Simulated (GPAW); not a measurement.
Input of a GPAW 26.7.0 run:

run.py

```python
from ase import Atoms
from ase.dft.bandgap import bandgap
from ase.io import write
from ase.units import GPa
from gpaw import GPAW, PW, setup_paths

setup_paths.insert(0, '.')

atoms = Atoms(['Pb', 'Hf', 'O', 'O', 'O'],
              cell=[[4.155481, 0.0, 0.0],
                    [0.0, 4.155481, 0.0],
                    [0.0, 0.0, 4.155481]],
              scaled_positions=[[0.0, 0.0, 0.0],
                                [0.5, 0.5, 0.5],
                                [0.5, 0.5, 0.0],
                                [0.5, 0.0, 0.5],
                                [0.0, 0.5, 0.5]],
              pbc=True)

calc = GPAW(mode=PW(800),
            xc='PBEsol',
            kpts={'size': (7, 7, 7), 'gamma': True},
            occupations={'name': 'fermi-dirac', 'width': 0.05},
            setups={'Hf': ':d,2.0'},
            nbands=38,
            convergence={'density': 1e-05, 'energy': 1e-05},
            maxiter=150,
            txt='gpaw.txt')
atoms.calc = calc
energy = atoms.get_potential_energy()
forces = atoms.get_forces()
stress = atoms.get_stress()
calc.write('gs.gpw')
write('result.traj', atoms)
print(f'Energy: {energy:.6f} eV')
print('Forces (eV/A):')
print(forces.round(4))
print('Stress (GPa):', (stress / GPa).round(3))
print('Fermi level:', round(calc.get_fermi_level(), 4), 'eV')
print(f'Gap: {bandgap(calc)[0]:.4f} eV, direct: {bandgap(calc, direct=True)[0]:.4f} eV')

path = atoms.cell.bandpath('GXMGRX,MR', npoints=100, eps=1e-4)
bs_calc = calc.fixed_density(kpts=path, symmetry='off', nbands=56,
                             convergence={'bands': 'CBM+6.0', 'eigenstates': 1e-6}, txt='bands.txt')
bs = bs_calc.band_structure()
bs.write('bs.json')
print(f'Gap on the path: {bandgap(bs_calc)[0]:.4f} eV')
```

Potentials or basis: PAW data sets generated in the run's folder for this functional, pw.

The run is started by

```bash
$ gpaw-setup -f PBEsol Hf O Pb
$ OMP_NUM_THREADS=1 python run.py
```

Question: Predict the pressure.

Answer: -1.6 GPa.

Question: Predict the band gap on the k mesh.

Answer: 2.58 eV, indirect (least direct gap 2.71 eV).

Levels at the corners of the path, in eV from the valence-band top:
```tsv
point	band 19	band 20	band 21	band 22	band 23	band 24	band 25	band 26
Γ	-1.00	-0.52	-0.52	-0.52	4.66	4.66	4.66	6.38
X	-1.24	-0.53	-0.53	-0.05	2.28	4.73	5.18	5.18
M	-1.98	-1.48	-1.13	0.00	4.25	4.38	4.38	6.95
Γ	-1.00	-0.52	-0.52	-0.52	4.66	4.66	4.66	6.38
R	-3.79	-0.02	-0.02	-0.02	5.69	5.69	5.69	8.50
X	-1.24	-0.53	-0.53	-0.05	2.28	4.73	5.18	5.18
M	-1.98	-1.48	-1.13	0.00	4.25	4.38	4.38	6.95
R	-3.79	-0.02	-0.02	-0.02	5.69	5.69	5.69	8.50
```

Caveat: spin-orbit coupling is left out, which as a rule narrows the gap of such compounds by several tenths of an eV; the mesh misses the band edges, which the band path finds closer together.

The PBEsol+U band structure behind this (5 atoms in its input) needed 3.9 min (wall time) on one thread of Arm Neoverse V2. The host was shared, so the time is rough.
